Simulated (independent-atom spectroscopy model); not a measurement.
## K₂Hg₃Ge₂S₈: neutron scattering length density

Material: K₂Hg₃Ge₂S₈, density 4.649 g/cm³ (from a cell in the Crystallography Open Database). Computed from tabulated neutron scattering lengths and cross sections; absorption goes as the wavelength, and magnetic scattering is left out.

Wavelength 1.798 Å.

* Scattering length density: 2.18 × 10⁻⁶ Å⁻²
* Critical q: 0.0105 Å⁻¹
* Absorption coefficient: 2.92 cm⁻¹
* Incoherent coefficient: 0.0537 cm⁻¹
* N × coherent cross section (no crystal structure): 0.231 cm⁻¹
* 1/e length, absorption and incoherent: 3.36 mm
* X-ray scattering length density at Cu Kα (rₑNΣf₁, Henke): 33.5 × 10⁻⁶ Å⁻²
